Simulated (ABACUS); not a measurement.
# HfTe2 (P-3m1) in ABACUS: notebook

Runs on HfTe2. Level: PBE. Tasks: equation of state.

Everything below comes from runs of ABACUS 3.10.1. Logs are shortened: lines on timing, memory, paths and dates and some standing lists are left out, and cuts for length are marked.

## Step 1: The crystal as given

It takes space group P-3m1 (No. 164, trigonal). Conventional cell: a = 3.992 Å, b = 3.992 Å, c = 7.032 Å, α = 90.00°, β = 90.00°, γ = 120.00°. Hf (site symmetry -3m) has 6 Te at 2.89 Å as nearest neighbours. Around Te (site symmetry 3m) lie 3 Hf at 2.89 Å.

The cell is a database's computed one.

## Step 2: Equation of state, PBE, 30.42 Å³/atom (volume scaled by 0.94)

The input, INPUT:

```
INPUT_PARAMETERS
suffix              HfTe2
calculation         scf
basis_type          lcao
pseudo_dir          ./
orbital_dir         ./
symmetry            1
dft_functional      pbe
ecutwfc             100
pseudo_rcut         10
nspin               1
nbands              27
ks_solver           genelpa
smearing_method     fd
smearing_sigma      0.00367493
scf_thr             1e-07
scf_nmax            100
mixing_type         broyden
mixing_beta         0.7
cal_force           1
cal_stress          1
out_mul             1
```

The input, STRU:

```
ATOMIC_SPECIES
Hf 178.4900 Hf.upf
Te 127.6000 Te.upf

NUMERICAL_ORBITAL
Hf_confined-atom_8au_3s2p2d1f.orb
Te_confined-atom_8au_2s2p2d.orb

LATTICE_CONSTANT
1.8897261246

LATTICE_VECTORS
3.9108997296 0.0000000000 0.0000000000
-1.9554498649 3.3869385175 0.0000000000
0.0000000000 0.0000000000 6.8888048222

ATOMIC_POSITIONS
Direct

Hf
0.0
1
0.0000000000 0.0000000000 0.0000000000 1 1 1

Te
0.0
2
0.6666666667 0.3333333333 0.7526993500 1 1 1
0.3333333333 0.6666666667 0.2473006500 1 1 1
```

The input, KPT:

```
K_POINTS
0
Gamma
8 8 4 0 0 0
```

Potentials or basis: PseudoDojo NC SR 0.4.1 PBE standard, DZP LCAO (the cutoffs set its grid).

Command:

```console
$ OMP_NUM_THREADS=1 mpirun -np 4 abacus > log
```

running log:

```text
ABACUS v3.10.1

               Atomic-orbital Based Ab-initio Computation at UStc

 ------------------------------------------------------------------------------------

 READING GENERAL INFORMATION
                           global_out_dir = OUT.HfTe2/
                           global_in_card = INPUT
                               pseudo_dir = ./
                              orbital_dir = ./
                                    DSIZE = 4
                                    GSIZE = 1
[... 5 lines left out ...]

 READING ATOM TYPE 1
                               atom label = Hf
                      L=0, number of zeta = 3
                      L=1, number of zeta = 2
                      L=2, number of zeta = 2
                      L=3, number of zeta = 1
             number of atom for this type = 1

 READING ATOM TYPE 2
                               atom label = Te
                      L=0, number of zeta = 2
                      L=1, number of zeta = 2
                      L=2, number of zeta = 2
             number of atom for this type = 2

                        TOTAL ATOM NUMBER = 3
DIRECT COORDINATES
    atom                   x                   y                   z     mag                  vx                  vy                  vz
taud_Hf1            0.0000000000        0.0000000000        0.0000000000  0.0000        0.0000000000        0.0000000000        0.0000000000
taud_Te1            0.6666666667        0.3333333333        0.7526993500  0.0000        0.0000000000        0.0000000000        0.0000000000
taud_Te2            0.3333333333        0.6666666667        0.2473006500  0.0000        0.0000000000        0.0000000000        0.0000000000

                          Volume (Bohr^3) = 615.778
                             Volume (A^3) = 91.2488

 Lattice vectors: (Cartesian coordinate: in unit of a_0)
              +3.9109                  +0                  +0
             -1.95545            +3.38694                  +0
                   +0                  +0             +6.8888
 Reciprocal vectors: (Cartesian coordinate: in unit of 2 pi/a_0)
            +0.255696           +0.147626                  -0
                   -0           +0.295252                  -0
                   +0                  -0           +0.145163
 The esolver type has been set to : ksdft_lcao

                PAO radial cut off (Bohr) = 10

 Read in pseudopotential file is Hf.upf
                     pseudopotential type = NC
          exchange-correlation functional = PBE
                 nonlocal core correction = 1
                        valence electrons = 12
                                     lmax = 3
                           number of zeta = 4
                     number of projectors = 8
                           L of projector = 0
                           L of projector = 0
                           L of projector = 1
                           L of projector = 1
                           L of projector = 2
                           L of projector = 2
                           L of projector = 3
                           L of projector = 3
                PAO radial cut off (Bohr) = 10

 Read in pseudopotential file is Te.upf
                     pseudopotential type = NC
          exchange-correlation functional = PBE
                 nonlocal core correction = 1
                        valence electrons = 16
                                     lmax = 2
                           number of zeta = 3
                     number of projectors = 6
                           L of projector = 0
                           L of projector = 0
                           L of projector = 1
                           L of projector = 1
                           L of projector = 2
                           L of projector = 2
     initial pseudo atomic orbital number = 28

 SETUP THE ELECTRONS NUMBER
            electron number of element Hf = 12
      total electron number of element Hf = 12
            electron number of element Te = 16
      total electron number of element Te = 32
            AUTOSET number of electrons:  = 44
                           occupied bands = 22
                                   NLOCAL = 62
                                   NBANDS = 27
                                   NBANDS = 27
                                   NLOCAL = 62

%%%%%%%%%%%%%%%%%%%%%%%%%%%%%%%%%%%%%%%%%%%%%%%%%%%%%%%%%%%%%%%%%%%%%%%%%%%%%%%%%%%%%%%%%%%%%%%%%%%%%%%%%%
 Warning: the number of valence electrons in pseudopotential > 4 for Hf: [Xe] 4f14 5d2 6s2
 Warning: the number of valence electrons in pseudopotential > 6 for Te: [Kr] 4d10 5s2 5p4
 Pseudopotentials with additional electrons can yield (more) accurate outcomes, but may be less efficient.
 If you're confident that your chosen pseudopotential is appropriate, you can safely ignore this warning.
[... 16 lines left out ...]
[... 22 lines left out ...]
      29 -0.37500000  0.37500000  0.50000000  0.0234     131
      30  0.50000000  0.50000000  0.50000000  0.0117     132
[... 5 further k points ...]

                               nkstot now = 35
[... K-POINTS DIRECT COORDINATES: 35 rows ...]

           k-point number in this process = 35
       minimum distributed K point number = 35
[... stars of the k points ...]

[... K-POINTS CARTESIAN COORDINATES: 35 rows ...]

[... K-POINTS DIRECT COORDINATES: 35 rows ...]

 SETUP PLANE WAVES FOR WAVE FUNCTIONS
     energy cutoff for wavefunc (unit:Ry) = 100
              fft grid for wave functions = [ 48, 48, 90 ]
                    number of plane waves = 13395
                         number of sticks = 439

 PARALLEL PW FOR WAVE FUNCTIONS
     PROC   COLUMNS(POT)             PW
        1            110           3352
        2            110           3348
        3            110           3348
        4            109           3347
 --------------- sum -------------------
        4            439          13395

 SET NONLOCAL PSEUDOPOTENTIAL PROJECTORS
 SET NONLOCAL PSEUDOPOTENTIAL PROJECTORS
 max number of nonlocal projetors among all species is 8

 -------------------------------------------
 SELF-CONSISTENT
 -------------------------------------------

 SETUP SEARCHING RADIUS FOR PROGRAM TO SEARCH ADJACENT ATOMS
                  longest orb rcut (Bohr) = 8
   longest nonlocal projector rcut (Bohr) = 2.46
                     search radius (Bohr) = 20.9
              searching radius is (Bohr)) = 20.9
         searching radius unit is (Bohr)) = 1.89
                         PeriodicBoundary = 1
                        Radius(unit:lat0) = 11.1
                                   glayer = [ 5, 5, 3 ]
                             glayer_minus = [ 4, 4, 2 ]

Find the coordinate range of the input atom(unit:lat0).
                                  min_tau = [ -23.5, -13.5, -13.8 ]
                                  max_tau = [ 25.4, 15.8, 19 ]
                                BoxNumber = [ 9, 9, 5 ]

 SETUP EXTENDED REAL SPACE GRID FOR GRID INTEGRATION
                          real space grid = [ 48, 48, 90 ]
                 big cell numbers in grid = [ 12, 12, 30 ]
             meshcell numbers in big cell = [ 4, 4, 3 ]
                        extended fft grid = [ 15, 15, 19 ]
                dimension of extened grid = [ 43, 43, 69 ]
                            UnitCellTotal = 75
              Atom number in sub-FFT-grid = 3
    Local orbitals number in sub-FFT-grid = 62
                                ParaV.nnr = 29337
                                 init_chg = atomic

 LCAO ALGORITHM --------------- ION=   1  ELEC=   1--------------------------------

 Density error is 0.0363602881411
----------------------------------------------------------
     Energy           Rydberg                 eV
----------------------------------------------------------
 E_KohnSham     -532.4111276914      -7243.8250152088
 E_Harris       -531.7845226072      -7235.2996156678
 E_Fermi        0.7384135484         10.0466317387
----------------------------------------------------------
[... 91 lines left out ...]
 Density error is 3.12109310572e-08
----------------------------------------------------------
     Energy           Rydberg                 eV
----------------------------------------------------------
 E_KohnSham     -532.4208160832      -7243.9568325414
 E_KS(sigma->0) -532.4205957367      -7243.9538345743
 E_Harris       -532.4208157871      -7243.9568285135
 E_band         -49.9668865699       -679.8343686699
 E_one_elec     -244.6126774632      -3328.1262165356
 E_Hartree      136.6372550912       1859.0452283204
 E_xc           -127.1520442364      -1729.9923139637
 E_Ewald        -297.2929087819      -4044.8775344283
 E_entropy(-TS) -0.0004406929        -0.0059959342
 E_descf        0.0000000000         0.0000000000
 E_exx          0.0000000000         0.0000000000
 E_Fermi        0.7376771626         10.0366126956
----------------------------------------------------------

 charge density convergence is achieved
 final etot is -7243.9568325 eV
 EFERMI = 10.036612696 eV

 STATE ENERGY(eV) AND OCCUPATIONS    NSPIN == 1
 1/35 kpoint (Cartesian) = 0.0000 0.0000 0.0000 (2587 pws)
       1       -52.8104     0.00781250
       2       -26.4765     0.00781250
       3       -26.4765     0.00781250
       4       -26.4717     0.00781250
       5       -26.4717     0.00781250
       6       -26.4489     0.00781250
[... 164 lines left out ...]
      26        13.7341    3.59215e-34
      27        14.3147    3.24979e-39

[... levels at 29 further k points ...]

 correction force for each atom along direction 1 is 3.97136e-15
 correction force for each atom along direction 2 is 1.08235e-14
 correction force for each atom along direction 3 is 1.20413e-14
------------------------------------------------------------------------------------------
 TOTAL-FORCE (eV/Angstrom)
------------------------------------------------------------------------------------------
                       Hf1         0.0000000000         0.0000000000         0.0000000000
                       Te1         0.0000000000         0.0000000000        -1.0670059566
                       Te2         0.0000000000         0.0000000000         1.0670059566
------------------------------------------------------------------------------------------

----------------------------------------------------------------
 TOTAL-STRESS (KBAR)
----------------------------------------------------------------
        55.5094728482         0.0000000016         0.0000000000
         0.0000000016        55.5094728478        -0.0000000000
         0.0000000000        -0.0000000000        67.3476188708
----------------------------------------------------------------
 TOTAL-PRESSURE: 59.455522 KBAR

 --------------------------------------------
 !FINAL_ETOT_IS -7243.9568325414238643 eV
 --------------------------------------------
```

Wall time 10 s (4 MPI ranks of Intel Xeon 6975P-C (Granite Rapids), shared host); peak memory 0.52 GiB.

Results:

* Free energy: -7243.9568 eV
* Pressure: 5.9 GPa
* Largest force: 1.067 eV/Å
* Band gap on the k mesh: none (metal or under the smearing width)
* Mulliken charges: Hf +0.67; Te -0.33 e

Caveat: the atomic orbitals were generated for these runs and aren't a published set; Mulliken charges move with the basis; this functional lacks dispersion, which binds the layers, so the pressure and a relaxed spacing across them are unreliable; the basis of atomic orbitals isn't converged, which shifts pressures, moduli and gaps; forces of over 1 eV/Å show positions far from the minimum, so gaps and moduli don't describe the material at rest.

## Step 3: Equation of state, PBE, 31.06 Å³/atom (volume scaled by 0.96)

INPUT is that of step 2.

STRU, as its differences from that of step 2:

```diff
@@ -12,5 +12,5 @@
 LATTICE_VECTORS
-3.9108997296 0.0000000000 0.0000000000
--1.9554498649 3.3869385175 0.0000000000
-0.0000000000 0.0000000000 6.8888048222
+3.9384421845 0.0000000000 0.0000000000
+-1.9692210923 3.4107909831 0.0000000000
+0.0000000000 0.0000000000 6.9373191306
```

KPT is that of step 2.

Potentials or basis: PseudoDojo NC SR 0.4.1 PBE standard, DZP LCAO (the cutoffs set its grid).

Command:

```console
$ OMP_NUM_THREADS=1 mpirun -np 4 abacus > log
```

Run time: 11 s. Hardware: 4 MPI ranks of Intel Xeon 6975P-C (Granite Rapids), shared host; peak memory 0.52 GiB.

The run converged. Its results:

```
Free energy            : -7244.0187 eV
Pressure               : 4.3 GPa
Largest force          : 0.805 eV/Å
Band gap on the k mesh : none (metal or under the smearing width)
Mulliken charges       : Hf +0.67; Te -0.34 e
```

Caveat: the atomic orbitals were generated for these runs and aren't a published set; Mulliken charges move with the basis; this functional lacks dispersion, which binds the layers, so the pressure and a relaxed spacing across them are unreliable; the basis of atomic orbitals isn't converged, which shifts pressures, moduli and gaps.

## Step 4: Equation of state, PBE, 31.71 Å³/atom (volume scaled by 0.98)

INPUT is that of step 3.

STRU, as its differences from that of step 3:

```diff
@@ -12,5 +12,5 @@
 LATTICE_VECTORS
-3.9384421845 0.0000000000 0.0000000000
--1.9692210923 3.4107909831 0.0000000000
-0.0000000000 0.0000000000 6.9373191306
+3.9656047130 0.0000000000 0.0000000000
+-1.9828023566 3.4343144229 0.0000000000
+0.0000000000 0.0000000000 6.9851642227
```

KPT is that of step 3.

Command:

```console
$ OMP_NUM_THREADS=1 mpirun -np 4 abacus > log
```

It took 9.8 s on 4 MPI ranks of Intel Xeon 6975P-C (Granite Rapids), shared host; peak memory 0.52 GiB.

Results (log left out):

```yaml
Free_energy: -7244.0611 eV
Pressure: 2.8 GPa
Largest_force: 0.562 eV/Å
Band_gap_on_the_k_mesh: none (metal or under the smearing width)
Mulliken_charges: Hf +0.68; Te -0.34 e
```

Caveat: the atomic orbitals were generated for these runs and aren't a published set; Mulliken charges move with the basis; this functional lacks dispersion, which binds the layers, so the pressure and a relaxed spacing across them are unreliable; the basis of atomic orbitals isn't converged, which shifts pressures, moduli and gaps.

## Step 5: Equation of state, PBE, 32.36 Å³/atom

INPUT is that of step 4.

STRU, as its differences from that of step 4:

```diff
@@ -12,5 +12,5 @@
 LATTICE_VECTORS
-3.9656047130 0.0000000000 0.0000000000
--1.9828023566 3.4343144229 0.0000000000
-0.0000000000 0.0000000000 6.9851642227
+3.9924001523 0.0000000000 0.0000000000
+-1.9962000762 3.4575199540 0.0000000000
+0.0000000000 0.0000000000 7.0323627100
```

KPT is that of step 4.

Command:

```console
$ OMP_NUM_THREADS=1 mpirun -np 4 abacus > log
```

Wall time 11 s (4 MPI ranks of Intel Xeon 6975P-C (Granite Rapids), shared host); peak memory 0.52 GiB.

The run converged. Its results:

```yaml
Free_energy: -7244.0862 eV
Pressure: 1.4 GPa
Largest_force: 0.334 eV/Å
Band_gap_on_the_k_mesh: none (metal or under the smearing width)
Mulliken_charges: Hf +0.68; Te -0.34 e
```

Caveat: the atomic orbitals were generated for these runs and aren't a published set; Mulliken charges move with the basis; this functional lacks dispersion, which binds the layers, so the pressure and a relaxed spacing across them are unreliable; the basis of atomic orbitals isn't converged, which shifts pressures, moduli and gaps.

## Step 6: Equation of state, PBE, 33.00 Å³/atom (volume scaled by 1.02)

INPUT is that of step 5.

STRU, as its differences from that of step 5:

```diff
@@ -12,5 +12,5 @@
 LATTICE_VECTORS
-3.9924001523 0.0000000000 0.0000000000
--1.9962000762 3.4575199540 0.0000000000
-0.0000000000 0.0000000000 7.0323627100
+4.0188406590 0.0000000000 0.0000000000
+-2.0094203295 3.4804181045 0.0000000000
+0.0000000000 0.0000000000 7.0789360057
```

KPT is that of step 5.

Potentials or basis: PseudoDojo NC SR 0.4.1 PBE standard, DZP LCAO (the cutoffs set its grid).

Command:

```console
$ OMP_NUM_THREADS=1 mpirun -np 4 abacus > log
```

Run time: 10 s. Hardware: 4 MPI ranks of Intel Xeon 6975P-C (Granite Rapids), shared host; peak memory 0.52 GiB.

It converged, with:

| Item | Value |
| --- | --- |
| Free energy | -7244.0958 eV |
| Pressure | 0.2 GPa |
| Largest force | 0.122 eV/Å |
| Band gap on the k mesh | none (metal or under the smearing width) |
| Mulliken charges | Hf +0.69; Te -0.35 e |

Caveat: the atomic orbitals were generated for these runs and aren't a published set; Mulliken charges move with the basis; this functional lacks dispersion, which binds the layers, so the pressure and a relaxed spacing across them are unreliable; the basis of atomic orbitals isn't converged, which shifts pressures, moduli and gaps.

## Step 7: Equation of state, PBE, 33.65 Å³/atom (volume scaled by 1.04)

INPUT is that of step 6.

STRU, as its differences from that of step 6:

```diff
@@ -12,5 +12,5 @@
 LATTICE_VECTORS
-4.0188406590 0.0000000000 0.0000000000
--2.0094203295 3.4804181045 0.0000000000
-0.0000000000 0.0000000000 7.0789360057
+4.0449377581 0.0000000000 0.0000000000
+-2.0224688791 3.5030188553 0.0000000000
+0.0000000000 0.0000000000 7.1249044107
```

KPT is that of step 6.

Command:

```console
$ OMP_NUM_THREADS=1 mpirun -np 4 abacus > log
```

Wall time 9.8 s (4 MPI ranks of Intel Xeon 6975P-C (Granite Rapids), shared host); peak memory 0.52 GiB.

The run converged. Its results:

| Item | Value |
| --- | --- |
| Free energy | -7244.0909 eV |
| Pressure | -0.9 GPa |
| Largest force | 0.077 eV/Å |
| Band gap on the k mesh | none (metal or under the smearing width) |
| Mulliken charges | Hf +0.70; Te -0.35 e |

Caveat: the atomic orbitals were generated for these runs and aren't a published set; Mulliken charges move with the basis; this functional lacks dispersion, which binds the layers, so the pressure and a relaxed spacing across them are unreliable; the basis of atomic orbitals isn't converged, which shifts pressures, moduli and gaps.

## Step 8: Equation of state, PBE, 34.30 Å³/atom (volume scaled by 1.06)

INPUT is that of step 7.

STRU, as its differences from that of step 7:

```diff
@@ -12,5 +12,5 @@
 LATTICE_VECTORS
-4.0449377581 0.0000000000 0.0000000000
--2.0224688791 3.5030188553 0.0000000000
-0.0000000000 0.0000000000 7.1249044107
+4.0707023875 0.0000000000 0.0000000000
+-2.0353511938 3.5253316789 0.0000000000
+0.0000000000 0.0000000000 7.1702871910
```

KPT is that of step 7.

Command:

```console
$ OMP_NUM_THREADS=1 mpirun -np 4 abacus > log
```

Wall time 9.6 s (4 MPI ranks of Intel Xeon 6975P-C (Granite Rapids), shared host); peak memory 0.52 GiB.

Results (log left out):

```yaml
Free_energy: -7244.0731 eV
Pressure: -1.9 GPa
Largest_force: 0.264 eV/Å
Band_gap_on_the_k_mesh: none (metal or under the smearing width)
Mulliken_charges: Hf +0.71; Te -0.35 e
```

Caveat: the atomic orbitals were generated for these runs and aren't a published set; Mulliken charges move with the basis; this functional lacks dispersion, which binds the layers, so the pressure and a relaxed spacing across them are unreliable; the basis of atomic orbitals isn't converged, which shifts pressures, moduli and gaps.

## Step 9: Equation of state, PBE

Potentials or basis: PseudoDojo NC SR 0.4.1 PBE standard, DZP LCAO (the cutoffs set its grid).

This step only gathers the single runs of the series.

What came out:

| Quantity | Value |
| --- | --- |
| Equilibrium volume | 33.10 Å³/atom |
| Bulk modulus at fixed shape and positions | 59 GPa |
| Pressure derivative of the bulk modulus | 4.1 |

Energy against volume, from the lowest point:
```csv
volume (Å³/atom),energy (meV/atom)
30.416,46.31
31.063,25.70
31.711,11.55
32.358,3.18
33.005,0.00
33.652,1.62
34.299,7.54
```

Caveat: the atomic orbitals were generated for these runs and aren't a published set; the cell was scaled at fixed shape and fractional positions, which overstates the stiffness of a crystal with free parameters, most of all of layers and chains; this functional lacks dispersion, which binds the layers, so the pressure and a relaxed spacing across them are unreliable; the basis of atomic orbitals isn't converged, which shifts pressures, moduli and gaps.
